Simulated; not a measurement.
All cells below were computed with r2SCAN (plane-wave PAW, no spin polarisation, atoms fixed as given).

Task: Which of them gave these results: no gap, pressure 13.4 GPa, largest force 1.33 eV/Å, largest positive Bader charge +0.65 e?
A.
BaTiO3 (500 eV, 3×6×6 mesh on the cell that ran, as a rule the primitive one, fermi-dirac 0.0437 eV)
```cif
data_structure
_symmetry_space_group_name_H-M 'P4mm'
_symmetry_Int_Tables_number 99
_cell_length_a 4.0489
_cell_length_b 4.0489
_cell_length_c 4.0726
_cell_angle_alpha 90.000
_cell_angle_beta 90.000
_cell_angle_gamma 90.000
_cell_volume 66.77
loop_
_atom_site_label
_atom_site_type_symbol
_atom_site_symmetry_multiplicity
_atom_site_Wyckoff_symbol
_atom_site_fract_x
_atom_site_fract_y
_atom_site_fract_z
_atom_site_occupancy
Ba1 Ba 1 a 0.00000 0.00000 0.00000 1
Ti1 Ti 1 b 0.50000 0.50000 0.50210 1
O1 O 1 b 0.50000 0.50000 0.98470 1
O2 O 2 c 0.50000 0.00000 0.51300 1
```
B.
Na6CdPd (500 eV, 5×5×5 mesh on the cell that ran, as a rule the primitive one, gaussian 0.0563 eV)
Space group R-3:H (No. 148). a = 6.059 Å, b = 6.059 Å, c = 17.162 Å, α = 90.00°, β = 90.00°, γ = 120.00°
| atom | site | symmetry | x | y | z |
| --- | --- | --- | --- | --- | --- |
| Na | 18f | 1 | 0.6670 | 0.6670 | 0.0830 |
| Cd | 3b | -3. | 0.3333 | 0.6667 | 0.1667 |
| Pd | 3a | -3. | 0.0000 | 0.0000 | 0.0000 |
C.
LaSi2Ru2 (500 eV, 7×7×7 mesh on the cell that ran, as a rule the primitive one, cold 0.0323 eV)
Space group I4/mmm (No. 139). a = 4.238 Å, b = 4.238 Å, c = 9.780 Å, α = 90.00°, β = 90.00°, γ = 90.00°
| atom | site | symmetry | x | y | z |
| --- | --- | --- | --- | --- | --- |
| Si | 4e | 4mm | 0.5000 | 0.5000 | 0.8710 |
| Ru | 4d | -4m2 | 0.5000 | 0.0000 | 0.7500 |
| La | 2a | 4/mmm | 0.0000 | 0.0000 | 0.0000 |

Result: B. The others gave LaSi2Ru2: no gap, -1.3 GPa; BaTiO3: gap 2.06 eV, -7.2 GPa.

Origins: LaSi2Ru2, a known structure type with other elements, at an estimated volume; Na6CdPd, a known structure type with other elements, at an estimated volume; BaTiO3, a database entry at a rescaled volume.

Cost: 3 timed runs behind this (inputs of 5 to 10 atoms) took 81 s to 2.9 min of wall time each, on one thread (processor not recorded). The program was a development build.
